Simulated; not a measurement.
Does relaxation matter for the field gradients of RbTh3F13?

Start: a refined structure from the COD.

Space group Pmc2_1 (No. 26); a = 8.1805, b = 7.4378, c = 8.6594 Å.

| site | Wyckoff | site symmetry | x | y | z |
| --- | --- | --- | --- | --- | --- |
| Rb | 2a | m.. | 0.0000 | 0.3950 | 0.2205 |
| Th3 | 2b | m.. | 0.5000 | 0.6079 | 0.4129 |
| Th5 | 4c | 1 | 0.7531 | 0.8965 | 0.0790 |
| F9 | 2a | m.. | 0.0000 | 0.0613 | 0.0646 |
| F11 | 2b | m.. | 0.5000 | 0.8635 | 0.2353 |
| F13 | 4c | 1 | 0.7544 | 0.6739 | 0.2711 |
| F17 | 4c | 1 | 0.8009 | 0.9523 | 0.8155 |
| F21 | 2b | m.. | 0.5000 | 0.8950 | 0.9515 |
| F23 | 2a | m.. | 0.0000 | 0.7292 | 0.0504 |
| F25 | 4c | 1 | 0.6706 | 0.1926 | 0.0477 |
| F29 | 4c | 1 | 0.3045 | 0.3830 | 0.4560 |
| F33 | 2b | m.. | 0.5000 | 0.5310 | 0.6720 |

One atom of each set is listed.

Computed with an electronic-structure code: DFT, PBE, plane waves and PAW, scalar-relativistic, 420 eV cutoff, Γ-centred 3×3×3 k-points, Fermi–Dirac smearing 0.02 eV.

The largest force at the start is 0.32 eV/Å. Relaxing the ions at fixed cell moves them by 0.054 Å at most (atom 24, F) and 0.032 Å rms.

| site | moved (Å) | first shell before | first shell after | V_zz before (10²¹ V/m²) | η before |
| --- | --- | --- | --- | --- | --- |
| Rb | 0.010 | 11 F at 2.83–3.43 Å; also 2 F at 3.77 Å | 11 F at 2.80–3.39 Å; also 2 F at 3.74 Å | -3.88 | 0.59 |
| Th3 | 0.002 | 9 F at 2.32–2.47 Å | 9 F at 2.29–2.50 Å | -17.43 | 0.28 |
| Th5 | 0.007 | 9 F at 2.32–2.49 Å | 9 F at 2.33–2.49 Å | 13.13 | 0.72 |
| F9 | 0.022 | 2 Th at 2.37 Å, 1 Rb at 2.83 Å | 2 Th at 2.37 Å, 1 Rb at 2.80 Å | 3.81 | 0.80 |
| F13 | 0.034 | 2 Th at 2.35–2.47 Å, angle 119°; also 1 Rb at 2.92 Å | 2 Th at 2.33–2.50 Å, angle 119°; also 1 Rb at 2.91 Å | 4.13 | 0.83 |
| F17 | 0.030 | 2 Th at 2.35–2.37 Å, angle 154° | 2 Th at 2.34–2.39 Å, angle 152° | 5.58 | 0.25 |
| F21 | 0.040 | 2 Th at 2.35 Å, angle 124° | 2 Th at 2.34 Å, angle 125° | 5.08 | 0.36 |
| F23 | 0.054 | 2 Th at 2.39 Å, angle 116°; also 1 Rb at 2.89 Å | 2 Th at 2.40 Å, angle 114°; also 2 Rb at 2.89–2.96 Å | 2.75 | 0.48 |
| F29 | 0.030 | 2 Th at 2.34–2.38 Å, angle 146° | 2 Th at 2.33–2.41 Å, angle 145° | 5.22 | 0.27 |
| F33 | 0.049 | 2 Th at 2.32–2.33 Å, angle 168° | 2 Th at 2.29–2.36 Å, angle 167° | 6.04 | 0.17 |

Task: What are V_zz and η after the relaxation?

Result: 

```tsv
site	V_zz after	η after	change of V_zz
Rb	-3.91	0.45	-0.03
Th3	-18.19	0.36	-0.76
Th5	-13.13	0.98	–
F9	3.80	0.96	-0.01
F13	4.03	0.88	-0.10
F17	5.61	0.24	+0.03
F21	5.07	0.23	-0.01
F23	2.72	0.57	-0.03
F29	5.16	0.30	-0.06
F33	5.96	0.20	-0.08
```

The largest change of V_zz along a kept axis is on Th3, from -17.43 to -18.19. In per cent, |V_zz| changes by +1 on Rb, +4 on Th, -2 to 0 on F (all sites that start above 0.5, bar those whose gradient vanishes or changes sign or whose main axis turns by over 40°). Where |V_zz| stays above 0.1 and the axes keep their order, η moves most on F9, from 0.80 to 0.96. On Th5 the largest principal value lies along another axis in the second run, so the two V_zz can't be compared directly. The table leaves out 2 of the 12 sites, with |V_zz| up to 5.07; their tensors move by 0.13 at most along any direction. The statements above cover all sites.

Spin–orbit coupling is left out, which shifts gradients on Th by tens of per cent.

Timing: of two timed runs behind this (inputs of 34 atoms), the shorter needed 3.2 min of wall time and the longer 8.7 min, on one thread of Arm Neoverse V1. Launch command: `dft run input.yaml --threads 1 --pin off --max-ram 3072MiB --backend cpu --events-out ev --progress --plain --runs-dir out`. The hosts were shared with other jobs. The program was a development build.
